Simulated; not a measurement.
# AlGaN₂ (P-4m2), two-dimensional strain map

All numbers below come from an electronic-structure code, DFT PBE, scalar-relativistic, plane waves, PAW. Settings: plane waves to 420 eV, k-mesh 8×8×6 (Γ-centred), Gaussian smearing 0.05 eV. No spin polarisation. Energies are free energies at this smearing, counted from the undisturbed cell; pressure is positive in compression.

The starting cell (as given, not relaxed at this level; it stands at 5.1 GPa, and it needn't be the usual structure):

```
Al Ga N
1.0
     3.14088    0.00000    0.00000
     0.00000    3.14088    0.00000
     0.00000    0.00000    4.42384
Al Ga N
1 1 2
Direct
  0.50000 0.50000 0.50000
  0.00000 0.00000 0.00000
  0.50000 0.00000 0.73826
  0.00000 0.50000 0.26174
```

The cell is strained by p along both x and y and by q along z, fractional coordinates fixed. Points are written (p, q).

Energy above the undisturbed cell in meV/atom (a dash: not computed):

| p \ q | -0.030 | -0.015 | 0.000 | 0.015 | 0.030 |
| --- | --- | --- | --- | --- | --- |
| -0.030 | 91.6 | 68.2 | 49.9 | 36.8 | 28.7 |
| -0.015 | 47.3 | 30.0 | 17.4 | 9.6 | ? |
| 0.000 | 19.1 | ? | 0.0 | -3.0 | -1.7 |
| 0.015 | 5.5 | -1.2 | -3.8 | ? | 2.9 |
| 0.030 | 5.3 | ? | 5.0 | 10.3 | 19.3 |

(1) Fill in the withheld energies.

## Answers

(1) (-0.015, 0.030): 6.4; (0.000, -0.015): 7.3; (0.015, 0.015): -2.4; (0.030, -0.015): 3.3.

Run times: 25 of the runs behind this (PBE single point; inputs of 4 atoms) took 2 to 2.4 s of wall time each (median 2.2 s), on one thread (processor not recorded). Launch command: `dft run input.yaml --threads 1 --pin off --max-ram 1228MiB --backend cpu --events-out ev --progress --plain --runs-dir out`. The program was a development build.
